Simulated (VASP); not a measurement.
# CsH (Fm-3m) in VASP: a series of runs

The runs below take CsH through electric field gradients, with PBEsol, LDA.

Everything below comes from runs of VASP 6.6.1. Logs are shortened: lines on timing, memory, paths and dates and some standing lists are left out, and cuts for length are marked.

### Step 1. The crystal as given

Symmetry: Fm-3m, No. 225, cubic system. The conventional cell has a = 6.383 Å, b = 6.383 Å, c = 6.383 Å, α = 90.00°, β = 90.00°, γ = 90.00°. Around Cs (site symmetry m-3m) lie 6 H at 3.19 Å. H (site symmetry m-3m) is surrounded by 6 Cs at 3.19 Å.

The cell comes from a database or a generator and needn't be the stable form of this composition.

### Step 2. Electric field gradients, PBEsol

File INCAR:

```
PREC = Accurate
ENCUT = 520
EDIFF = 1E-8
ISMEAR = -1
SIGMA = 0.02
LREAL = False
LASPH = True
NELM = 60
ALGO = Normal
ISIF = 2
LWAVE = False
LCHARG = False
GGA = PS
LEFG = True
NBANDS = 12
```

File KPOINTS:

```
regular mesh
0
Gamma
  7 7 7
```

File POSCAR:

```
CsH
1.0
    0.0000000000      3.1912544200      3.1912544200
    3.1912544200      0.0000000000      3.1912544200
    3.1912544200      3.1912544200      0.0000000000
Cs H
1 1
Direct
    0.0000000000      0.0000000000      0.0000000000
    0.5000000000      0.5000000000      0.5000000000
```

Potentials or basis: VASP PAW PBE potentials, release 64 (Cs_sv, H).

Run with:

```console
$ cat potpaw_PBE.64/Cs_sv/POTCAR potpaw_PBE.64/H/POTCAR > POTCAR
$ mpirun -np 1 vasp_std > vasp.out
```

OUTCAR:

```text
PREC = Accurate
   ENCUT = 520
   EDIFF = 1E-8
   ISMEAR = -1
   LREAL = False
   LASPH = True
   NELM = 60
   ISIF = 2
   GGA = PS

 ion  position               nearest neighbor table
   1  0.000  0.000  0.000-
   2  0.500  0.500  0.500-

  LATTYP: Found a face centered cubic cell.
 ALAT       =     6.3825088400

  Lattice vectors:

 A1 = (   0.0000000000,   3.1912544200,   3.1912544200)
 A2 = (   3.1912544200,   0.0000000000,   3.1912544200)
 A3 = (   3.1912544200,   3.1912544200,   0.0000000000)

Analysis of symmetry for initial positions (statically):
=====================================================================
 Subroutine PRICEL returns:
 Original cell was already a primitive cell.

 Routine SETGRP: Setting up the symmetry group for a
 face centered cubic supercell.

 Subroutine GETGRP returns: Found 48 space group operations
 (whereof 48 operations were pure point group operations)
 out of a pool of 48 trial point group operations.

The static configuration has the point symmetry O_h .

Analysis of symmetry for dynamics (positions and initial velocities):
=====================================================================
 Subroutine PRICEL returns:
 Original cell was already a primitive cell.

 Routine SETGRP: Setting up the symmetry group for a
 face centered cubic supercell.

 Subroutine GETGRP returns: Found 48 space group operations
 (whereof 48 operations were pure point group operations)
 out of a pool of 48 trial point group operations.

The dynamic configuration has the point symmetry O_h .

 Subroutine INISYM returns: Found 48 space group operations
 (whereof 48 operations are pure point group operations),
 and found     1 'primitive' translations

----------------------------------------------------------------------------------------

                                     Primitive cell

  volume of cell :      65.0001

  direct lattice vectors                    reciprocal lattice vectors
     0.000000000  3.191254420  3.191254420    -0.156678201  0.156678201  0.156678201
     3.191254420  0.000000000  3.191254420     0.156678201 -0.156678201  0.156678201
     3.191254420  3.191254420  0.000000000     0.156678201  0.156678201 -0.156678201

  length of vectors
     4.513115282  4.513115282  4.513115282     0.271374604  0.271374604  0.271374604

  position of ions in fractional coordinates (direct lattice)
     0.000000000  0.000000000  0.000000000
     0.500000000  0.500000000  0.500000000

  ion indices of the primitive-cell ions
   primitive index   ion index
                 1           1
                 2           2

----------------------------------------------------------------------------------------

 KPOINTS: regular mesh

Automatic generation of k-mesh.
 Grid dimensions read from file:
 generate k-points for:    7    7    7

 Generating k-lattice:

  Cartesian coordinates                     Fractional coordinates (reciprocal lattice)
    -0.022382600  0.022382600  0.022382600     0.142857143  0.000000000  0.000000000
     0.022382600 -0.022382600  0.022382600     0.000000000  0.142857143  0.000000000
     0.022382600  0.022382600 -0.022382600     0.000000000  0.000000000  0.142857143

  Length of vectors
     0.038767801  0.038767801  0.038767801

  Shift w.r.t. Gamma in fractional coordinates (k-lattice)
     0.000000000  0.000000000  0.000000000

 Subroutine IBZKPT returns following result:
 ===========================================

 Found     20 irreducible k-points:

 Following reciprocal coordinates:
            Coordinates               Weight
  0.000000  0.000000  0.000000      1.000000
  0.142857  0.000000  0.000000      8.000000
  0.285714  0.000000  0.000000      8.000000
  0.428571  0.000000  0.000000      8.000000
  0.142857  0.142857  0.000000      6.000000
  0.285714  0.142857  0.000000     24.000000
[... 12 lines left out ...]
 -0.428571  0.428571  0.142857     24.000000
 -0.285714  0.428571  0.142857     24.000000
   k-points           NKPTS =     20   k-points in BZ     NKDIM =     20   number of bands    NBANDS=     12
   number of dos      NEDOS =    301   number of ions     NIONS =      2
   total plane-waves  NPLWV =  46656
   dimension x,y,z NGX =    36 NGY =   36 NGZ =   36
   dimension x,y,z NGXF=    72 NGYF=   72 NGZF=   72
   ions per type =               1   1
   NGX,Y,Z   is equivalent  to a cutoff of  13.26, 13.26, 13.26 a.u.
   NGXF,Y,Z  is equivalent  to a cutoff of  26.52, 26.52, 26.52 a.u.
 SYSTEM =  unknown system
   PREC   = accura    normal or accurate (medium, high low for compatibility)
   ISTART =      0    job   : 0-new  1-cont  2-samecut
   ICHARG =      2    charge: 1-file 2-atom 10-const
   ISPIN  =      1    spin polarized calculation?
   LNONCOLLINEAR =      F non collinear calculations
   LSORBIT =      F    spin-orbit coupling
   LASPH  =      T    aspherical Exc in radial PAW
   ENCUT  =  520.0 eV  38.22 Ry    6.18 a.u.   8.39  8.39  8.39*2*pi/ulx,y,z
   NELM   =     60;   NELMIN=  2; NELMDL= -5     # of ELM steps
   EDIFF  = 0.1E-07   stopping-criterion for ELM
   LREAL  =      F    real-space projection
   EDIFFG = 0.1E-06   stopping-criterion for IOM
   NSW    =      0    number of steps for IOM
   IBRION =     -1    ionic relax: 0-MD 1-quasi-New 2-CG
   NFREE  =      0    steps in history (QN), initial steepest desc. (CG)
   ISIF   =      2    stress and relaxation
   ISYM   =      2    0-nonsym 1-usesym 2-fastsym
   POTIM  = 0.5000    time-step for ionic-motion
   TEBEG  =    0.0;   TEEND  =   0.0 temperature during run
   PSTRESS=    0.0 pullay stress
   NELECT =      10.0000    total number of electrons
   NUPDOWN=      -1.0000    fix difference up-down
   EMIN   =  10.00;   EMAX   =-10.00  energy-range for DOS
   EFERMI =   0.00;   METHOD = LEGACY
   ISMEAR =    -1;   SIGMA  =   0.02  broadening in eV -4-tet -1-fermi 0-gaus
   EFERMI_NEDOS =   21; number of points for ismear=-14 and -15
   IALGO  =     38    algorithm
   IMIX   =      4    mixing-type and parameters
     AMIX     =   0.40;   BMIX     =  1.00
     AMIX_MAG =   1.60;   BMIX_MAG =  1.00
  volume/ion in A,a.u.               =      32.50       219.32
  Fermi-wavevector in a.u.,A,eV,Ry     =   0.877210  1.657686 10.469639  0.769497
  Thomas-Fermi vector in A             =   1.997127
   LORBIT       =      0    0 simple, 1 ext, 2 COOP (PROOUT), +10 PAW based schemes
   GGA     = PS    functional components
   LHFCALC =     F    Hartree Fock is set to
   AEXX    =    0.0000 exact exchange contribution
   IVDW    =     0    specifies the selected vdW correction
   LEPSILON=     F    determine dielectric tensor
   LRPA    =     F    only Hartree local field effects (RPA)
 non-spin polarized calculation
  energy-cutoff  :      520.00
  volume of cell :       65.00
 maximum number of plane-waves:      1807
 NGX is ok and might be reduce to    36
   NGX = 17   NGY = 17   NGZ = 17

 number of electron      10.0000000 magnetization

 number of electron       9.9999999 magnetization

 Free energy of the ion-electron system (eV)
  ---------------------------------------------------
  ext. energy  EPLUGINS =         0.00000000
  ---------------------------------------------------
  free energy    TOTEN  =        -4.58326911 eV

  energy without entropy =       -4.58326911  energy(sigma->0) =       -4.58326911

 E-fermi :   0.4319     XC(G=0):  -7.3868

 val. band max:       -0.0688120639   @ k =   0.4286   0.0000   0.0000
 cond. band min:       2.3291679170   @ k =   0.4286   0.0000   0.0000
 fundamental gap:      2.3979799809
 Fermi energy:         0.4319209995

 k-point     1 :       0.0000    0.0000    0.0000
  band No.  band energies     occupation
      1     -21.4101      2.00000
      2      -7.8530      2.00000
      3      -7.8530      2.00000
      4      -7.8530      2.00000
      5      -1.7358      2.00000
      6       5.1718      0.00000
      7       5.1718      0.00000
      8       5.1718      0.00000
      9       5.8366      0.00000
     10       6.9394      0.00000
     11       6.9394      0.00000
     12       8.8198      0.00000
[... 271 lines left out ...]
 k-point    20 :      -0.2857    0.4286    0.1429
  band No.  band energies     occupation
      1     -21.3099      2.00000
      2      -8.3879      2.00000
      3      -8.3626      2.00000
      4      -8.1103      2.00000
      5      -0.6563      2.00000
      6       3.6830      0.00000
      7       4.3653      0.00000
      8       5.4561      0.00000
      9       7.7040      0.00000
     10       8.1501      0.00000
     11       8.6497      0.00000
     12       9.8081      0.00000

------------------------ aborting loop because EDIFF is reached ----------------------------------------

  FORCE on cell =-STRESS in cart. coord.  units (eV):
  Direction    XX          YY          ZZ          XY          YZ          ZX
  --------------------------------------------------------------------------------------
  -------------------------------------------------------------------------------------
  Total       -0.2164609     -0.2164609     -0.2164609      0.0000000     -0.0000000      0.0000000
  in kB       -5.3355090     -5.3355090     -5.3355090      0.0000000     -0.0000000      0.0000000
  external PRESSURE =      -5.3355090 kB  Pullay stress =       0.0000000 kB

 VOLUME and BASIS-vectors are now :
 -----------------------------------------------------------------------------
  energy-cutoff  :      520.00
  volume of cell :       65.00
      direct lattice vectors                 reciprocal lattice vectors
     0.000000000  3.191254420  3.191254420    -0.156678201  0.156678201  0.156678201
     3.191254420  0.000000000  3.191254420     0.156678201 -0.156678201  0.156678201
     3.191254420  3.191254420  0.000000000     0.156678201  0.156678201 -0.156678201

 POSITION                                       TOTAL-FORCE (eV/Angst)
 -----------------------------------------------------------------------------------
      0.00000      0.00000      0.00000         0.000000     -0.000000      0.000000
      3.19125      3.19125      3.19125        -0.000000      0.000000     -0.000000
 -----------------------------------------------------------------------------------
    total drift:                               -0.000000      0.000000      0.000000

  FREE ENERGIE OF THE ION-ELECTRON SYSTEM (eV)
  ---------------------------------------------------
  free  energy   TOTEN  =        -4.5832691119 eV

  energy  without entropy=       -4.5832691119  energy(sigma->0) =       -4.58326911

 Electric field gradients (V/A^2)
---------------------------------------------------------------------
 ion       V_xx      V_yy      V_zz      V_xy      V_xz      V_yz
---------------------------------------------------------------------
   1      -0.000    -0.000     0.000     0.000     0.000     0.000
   2       0.000    -0.000     0.000     0.001     0.001     0.001
---------------------------------------------------------------------

 Electric field gradients after diagonalization (V/A^2)
 (convention: |V_zz| > |V_xx| > |V_yy|)
----------------------------------------------------------------------
 ion       V_xx      V_yy      V_zz     asymmetry (V_yy - V_xx)/ V_zz
----------------------------------------------------------------------
   1      -0.000    -0.000     0.000       0.000
   2      -0.001    -0.001     0.001       0.000
----------------------------------------------------------------------

           NMR quadrupolar parameters

 Cq : quadrupolar parameter    Cq=e*Q*V_zz/h
 eta: asymmetry parameters     (V_yy - V_xx)/ V_zz
 Q  : nuclear electric quadrupole moment in mb (millibarn)
----------------------------------------------------------------------
 ion       Cq(MHz)       eta       Q (mb)
----------------------------------------------------------------------
   1       0.000       0.000       1.000
   2       0.000       0.000       1.000
----------------------------------------------------------------------
```

Run time: 15 s. Hardware: 1 thread of Intel Xeon Platinum 8488C (Sapphire Rapids), shared host; peak memory 0.2 GiB.

What came out:

- Free energy: -4.5833 eV
- Pressure: -0.5 GPa
- Band gap on the k mesh: 2.40 eV, direct

Electric field gradients, principal values (V/Å²):
```csv
atom,Vxx,Vyy,Vzz
1 Cs,0.000,0.000,0.000
2 H,-0.001,-0.001,0.001
```

Caveat: the PAW data sets were made with another functional, which shifts forces and pressure a little; spin-orbit coupling is left out, which moves the levels of the heavy elements; an odd mesh through Γ misses points on the zone boundary, where band edges often lie.

(Part 1 of 2 ends here.)
